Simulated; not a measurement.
The system is MnAu.

```xyz
2
Lattice="3.1887 0.0000 0.0000 0.0000 3.1887 0.0000 0.0000 0.0000 3.3099" Properties=species:S:1:pos:R:3 pbc="T T T"
Au    0.0000    0.0000    0.0000
Mn    1.5944    1.5944    1.6549
```

The cell comes from a database or a generator and needn't be the stable form of this composition.

Base run:

* Program: an electronic-structure code
* Functional: PBEsol
* Potentials or basis: built-in PAW
* Cutoff: 420 eV (not typed: the program's choice for these potentials)
* k mesh: 7 × 7 × 7
* Occupations: fermi-dirac, width 0.05 eV
* Spin: collinear spin, ferromagnetic start
* Starting moments: [0.0, 4.0] μB
* Fixed moment: 4 μB

Its results: pressure -8.9 GPa; site moments Au +0.07; Mn +3.87 μB.

Task: After a change of settings the same cell gave: pressure -0.9 GPa; site moments Au +0.29; Mn +4.34 μB. Which change was it?
A. fixed moment from 4 μB to 6 μB; moments at the start from [0.0, 4.0] to [0.0, 6.0]
B. fixed moment from 4 μB to 1 μB; moments at the start from [0.0, 4.0] to [0.0, 1.0]
C. fixed moment from 4 μB to 5 μB; moments at the start from [0.0, 4.0] to [0.0, 5.0]
D. k mesh from 7 × 7 × 7 to 8 × 8 × 8; fixed moment from 4 μB to none

Result: C.

Caveats: the total moment is fixed, so each spin has its own Fermi level; the PAW data sets come from PBE, with cores solved anew for the run's functional, which leaves a small shift of forces and pressure; the thresholds are loose for stress.

Wall time of the runs with 2 atoms in the input: PBEsol single point (7 runs), 3.1 to 5.5 s each; PBEsol band structure, 9.4 s. They ran on 2 threads of Arm Neoverse V1. Launch command: `dft run input.yaml --threads 2 --pin off --max-ram 5632MiB --backend cpu --events-out ev --progress --plain --runs-dir out`. This isn't a like-for-like benchmark. The hosts were shared with other jobs. The program was a development build.
